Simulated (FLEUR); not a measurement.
## HgTe (Coloradoite): equation of state with PBE

HgTe (Coloradoite):

```
CELL_PARAMETERS angstrom
0.00000 3.21450 3.21450
3.21450 0.00000 3.21450
3.21450 3.21450 0.00000
ATOMIC_POSITIONS crystal
Hg 0.00000 0.00000 0.00000
Te 0.75000 0.75000 0.75000
```

```yaml
Program: FLEUR MaX-R8.1 (later development tree)
Task: equation of state
Functional: PBE
Potentials_or_basis: all-electron
Basis: FLAPW
Kmax: 4.26 1/bohr
k_mesh: 7 × 7 × 7
Occupations: fermi-dirac, width 0.05 eV
Spin: no spin polarisation
```

```json
{
  "Equilibrium volume": "36.66 Å³/atom (rough: see the caveat)",
  "Bulk modulus": "38 GPa (rough)"
}
```

Energy against volume, from the lowest point:
| volume (Å³/atom) | energy (meV/atom) |
| --- | --- |
| 31.223 | 118.50 |
| 31.887 | 86.07 |
| 33.215 | 37.92 |
| 34.544 | 8.66 |
| 35.208 | 0.00 |

Caveat: the minimum lies near or beyond the end of the volumes run. The run has no spin-orbit coupling, so splittings on Hg, Te are missing.
